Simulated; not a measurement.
input.yaml

```yaml
crystal:
  lattice:
    - [0.0, 3.2424783655, 3.2424783655]
    - [3.2424783655, 0.0, 3.2424783655]
    - [3.2424783655, 3.2424783655, 0.0]
  atoms:
    - { symbol: Li, position: [0.25, 0.25, 0.25] }
    - { symbol: Li, position: [0.0, 0.0, 0.0] }
    - { symbol: Cd, position: [0.75, 0.75, 0.75] }
    - { symbol: Cd, position: [0.5, 0.5, 0.5] }
basis:
  ecutwfc: 420
kpoints:
  mp_grid: { grid: [12, 12, 12] }
hamiltonian:
  xc: pbe
scf:
  occupations: { method: gaussian, width: 0.1 }
output:
  forces: true
  stress: true
  eigenvalues: true
```

Command:
```bash
dft run input.yaml --threads 1 --pin off --max-ram 1331MiB --backend cpu --events-out ev --progress --plain --runs-dir out
```

These are results of DFT PBE, scalar-relativistic, plane waves, PAW, not measurements.

Part of what the program printed, abridged (iterations and final results):

```
SCF iter   1: F=—  HF=-16919.205418 eV  |F-HF|=—  |Δ(HF+E_count)|=         —  Δρ=9.82e-4  dr2=1.40e-3  ethr=1.77e-3  ⟨swp⟩=5.9  Hψ=7651  notcnv=0
SCF iter   2: F=—  HF=-16919.205952 eV  |F-HF|=—  |Δ(HF+E_count)|=   5.34e-4  Δρ=6.32e-4  dr2=6.61e-4  ethr=3.04e-6  ⟨swp⟩=2.3  Hψ=3300  notcnv=0
SCF iter   3: F=—  HF=-16919.205769 eV  |F-HF|=—  |Δ(HF+E_count)|=   1.83e-4  Δρ=2.09e-4  dr2=8.06e-5  ethr=1.44e-6  ⟨swp⟩=2.0  Hψ=2180  notcnv=0
SCF iter   4: F=—  HF=-16919.205722 eV  |F-HF|=—  |Δ(HF+E_count)|=   4.61e-5  Δρ=7.64e-5  dr2=2.55e-6  ethr=1.75e-7  ⟨swp⟩=2.4  Hψ=2855  notcnv=0
SCF iter   5: F=—  HF=-16919.205723 eV  |F-HF|=—  |Δ(HF+E_count)|=   9.03e-7  Δρ=2.21e-5  dr2=2.99e-7  ethr=5.53e-9  ⟨swp⟩=2.6  Hψ=3332  notcnv=0
SCF iter   6: F=-16919.205724 eV  HF=-16919.205724 eV  |F-HF|=2.88e-9  |Δ(HF+E_count)|=   1.37e-7  Δρ=4.55e-6  dr2=1.32e-8  ethr=2.17e-10  ⟨swp⟩=6.0  Hψ=7069  notcnv=0
SCF 1 converged in 6 iterations: F = -16919.205724 eV  dr2 = 1.32e-8
SCF converged after 6 iterations
Free energy (F): -16919.205724 eV
Harris-Foulkes:  -16919.205724 eV  (|F-HF|=2.88e-9)
Internal energy: -16919.197507 eV  (E = F + TS)
E sigma→0 (E₀):  -16919.201615 eV
Entropy (-TS):   -0.008216 eV (-2.054 meV/atom)
Fermi energy:    10.236978 eV
--- Per-component energies (eV) ---
  E_band       = -1086.599487
  E_kinetic    = 1055.584998
  E_local      = -7420.281680  (includes V_loc(G=0)·N_el)
  E_nonlocal   = -4.455841
  E_hartree    = 3427.434375
  E_xc         = -377.861616
  E_vxc        = -474.971690  (∫ρ·V_xc dr)
  E_paw        = -8203.432522  (= ΣΔE_a)
  E_vpaw       = -1097.342019  (= ΣTr[D̂ρ^β])
  E_aug_tail   = 0.000049  (compensation charges beyond the density's cutoff)
  E_ewald      = -5396.185269
  E_smearing   = -0.008216  (= −TS)
--- Forces (eV/Å), atoms counted from 1 ---
  atom   1  Li     0.00000000     0.00000000     0.00000000
  atom   2  Li     0.00000000     0.00000000     0.00000000
  atom   3  Cd     0.00000000     0.00000000     0.00000000
  atom   4  Cd     0.00000000     0.00000000     0.00000000
--- Stress (GPa, compression-positive) ---
        5.156541       0.000000       0.000000
        0.000000       5.156541       0.000000
        0.000000       0.000000       5.156541
  P = ⅓ Tr σ = 5.1565 GPa (51.565 kbar)
--- Band table (eV; the first three rows and the last of 72) ---
  k-point 0: bands = ["-92.6548", "-92.6446", "-53.7101", "-53.7101", "-53.7101", "-53.6689", "-53.6689", "-53.6689", "-36.0239", "-35.9921", "0.9771", "0.9771", "0.9771", "1.0141", "1.0141", "1.7418", "1.7418", "1.7418", "2.0249", "2.0249", "2.7323", "13.7303", "13.7303", "13.7303", "13.7633", "13.7633", "13.7633", "15.4958"]
  k-point 1: bands = ["-92.6547", "-92.6448", "-53.7103", "-53.7103", "-53.7098", "-53.6691", "-53.6687", "-53.6687", "-36.0235", "-35.9925", "0.9410", "0.9410", "0.9807", "1.0586", "1.0586", "1.7260", "1.7367", "1.7367", "2.0274", "2.0274", "2.8130", "12.2547", "13.1358", "13.1358", "14.4866", "14.4866", "14.5928", "15.3648"]
  k-point 2: bands = ["-92.6543", "-92.6451", "-53.7109", "-53.7109", "-53.7091", "-53.6699", "-53.6681", "-53.6681", "-36.0223", "-35.9936", "0.9075", "0.9075", "0.9892", "1.1119", "1.1119", "1.6874", "1.7282", "1.7282", "2.0319", "2.0319", "3.0499", "10.7358", "12.6578", "12.6578", "14.4807", "14.8159", "14.8159", "15.3565"]
  k-point 71: bands = ["-92.6497", "-92.6497", "-53.7162", "-53.7162", "-53.6895", "-53.6895", "-53.6628", "-53.6628", "-36.0078", "-36.0078", "0.8059", "0.8059", "1.2123", "1.2123", "1.4424", "1.4424", "1.5924", "1.5924", "2.1389", "2.1389", "6.4446", "6.4446", "8.6488", "8.6488", "14.9096", "14.9096", "16.3055", "16.3055"]
```

The run converged.

Timing: the PBE single point behind this (4 atoms in its input) took 7.7 s on one thread (processor not recorded). The program was a development build.
